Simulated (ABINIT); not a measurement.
The system is InP.

```
In P
1.0
     4.16811    0.00000    0.00000
    -2.08406    3.60969    0.00000
     0.00000    0.00000    6.83999
In P
2 2
Direct
  0.33333 0.66667 0.00020
  0.66667 0.33333 0.50020
  0.33333 0.66667 0.37480
  0.66667 0.33333 0.87480
```

Measurements of this composition are mostly on another form, of space group No. 216.

Base run:

- Program: ABINIT 10.8.3 (patched build)
- Functional: RPBE
- Potentials or basis: JTH PAW PBE v2.0
- Cutoff: 707 eV
- k mesh: 7 × 7 × 4
- Occupations: fermi-dirac, width 0.05 eV
- Spin: no spin polarisation

Its results: band gap on the k mesh 0.77 eV, direct; pressure 3.2 GPa.

Problem. After a change of settings the same cell gave: band gap on the k mesh 0.74 eV, direct; pressure 2.7 GPa. Which change was it?
A. functional from RPBE to revPBE
B. functional from RPBE to PW91
C. functional from RPBE to SCAN
D. functional from RPBE to LDA

Solution. A.

Caveats: the PAW data sets were made with another functional, which shifts forces and pressure a little; spin-orbit coupling is left out, which moves the levels of the heavy elements.

Runs at the PBE level aren't shown here.

Cost: 10 timed runs behind this (inputs of 4 atoms) took 91 s to 4.3 min of wall time each (median 99 s), on one thread of Arm Neoverse V1. Among them: LDA single point, 91 s; revPBE single point, 94 s; PW91 single point, 1.7 min; SCAN single point, 4.2 min. The times give a sense of scale, and aren't a controlled comparison. The hosts were shared, so the times are rough.
